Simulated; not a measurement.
Crystal: TaN.

```
CELL_PARAMETERS angstrom
3.04800 0.00000 0.00000
-1.52400 2.63965 0.00000
0.00000 0.00000 4.91800
ATOMIC_POSITIONS crystal
Ta 0.00000 0.00000 0.00000
Ta 0.00000 0.00000 0.50000
N 0.33333 0.66667 0.25000
N 0.66667 0.33333 0.75000
```

Base run:

* Program: an electronic-structure code
* Functional: LDA
* Potentials or basis: built-in PAW
* Cutoff: 420 eV (not typed: the program's choice for these potentials)
* k mesh: 7 × 7 × 4
* Occupations: gaussian, width 0.05 eV
* Spin: collinear spin, program default start
* Hubbard terms: Ta d U = 6 eV

Its results: band gap on the k mesh none (metal or under the smearing width); pressure 55.6 GPa; net moment -1.46 μB per cell; site moments Ta -0.32; N -0.03 μB; largest force 0.233 eV/Å.

Question: The run is repeated on the same cell with these changes: spin from collinear spin, program default start to collinear spin, random start; moments at the start from [0] to [-0.17, -0.41, 0.0, 0.0]. What comes out?

Answer: Band gap on the k mesh none (metal or under the smearing width); pressure 55.1 GPa; net moment 0.00 μB per cell; site moments Ta +0.15, -0.15; N +0.00 μB; largest force 0.280 eV/Å.

Caveats: the magnetic or orbital state may not be the lowest; the pressure on the cell as given is tens of GPa; the PAW data sets come from PBE, with cores solved anew for the run's functional, which leaves a small shift of forces and pressure; the starting moments weren't kept (some runs).

Cost: of two timed runs behind this (LDA+U single point; inputs of 4 atoms), the shorter took 99 s of wall time and the longer 2.1 min, on 2 threads of Arm Neoverse V2. Launch command: `dft run input.yaml --threads 2 --pin off --max-ram 5632MiB --backend cpu --events-out ev --progress --plain --runs-dir out`. The hosts were shared with other jobs. The program was a development build.
